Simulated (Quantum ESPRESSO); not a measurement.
MgZnO2 under changes of volume

One of the cells (12.324 Å³/atom); the others are scaled copies at fixed shape and fractional positions:

```
CELL_PARAMETERS angstrom
3.30570 0.00000 0.00000
-1.65285 2.86282 0.00000
0.00000 0.00000 5.20910
ATOMIC_POSITIONS crystal
Zn 0.66667 0.33333 0.00318
Mg 0.33333 0.66667 0.49674
O 0.66667 0.33333 0.38934
O 0.33333 0.66667 0.88273
```

The cell comes from a database or a generator and needn't be the stable form of this composition.

- Program: Quantum ESPRESSO 7.5
- Functional: PBE
- Potentials or basis: SSSP 1.3 efficiency PBE
- Cutoff: 748 eV
- Density cutoff: 5987 eV
- k mesh: 9 × 9 × 5
- Occupations: fermi-dirac, width 0.05 eV
- Spin: no spin polarisation

```csv
volume (Å³/atom),energy over the lowest point (meV/atom),pressure (GPa),gap on the mesh (eV)
11.585,?,?,?
11.831,6.42,4.7,1.82
12.078,1.14,1.8,1.77
12.324,0.00,-0.7,1.72
12.571,2.60,-3.0,1.67
12.817,8.53,-5.1,1.63
13.064,17.48,-6.9,1.58
```

Task: What does the run at 11.585 Å³/atom give?

Result: Energy over the lowest point 16.29 meV/atom; pressure 7.8 GPa; gap on the mesh 1.87 eV.

Worked out: A Birch-Murnaghan fit of order 3 (a polynomial in V^(-2/3)) to the other rows has its minimum at 12.27 Å³/atom with B0 = V·E''(V) = 123 GPa and B' = 4.4 at fixed shape and positions, which overstates the stiffness. It gives 16.30 meV/atom at 11.585 Å³/atom, against the run's 16.29, and -dE/dV = 8.0 GPa, against 7.8. A straight line through the other rows of the gap, of slope -2.41 eV per unit of ln V (its deformation potential), extrapolates to 1.87 eV, against the run's 1.87.

Energies are extrapolated to zero smearing.

Time and hardware: 7 timed runs behind this (PBE single point; inputs of 4 atoms) took 30 to 35 s of wall time each (median 32 s), on 2 MPI ranks of AMD EPYC 7R43 (Zen 3). Launch command: `OMP_NUM_THREADS=1 mpirun -n 2 pw.x -nk 2 -in pw.in > pw.out`. The hosts were shared with other jobs, which can slow a run.
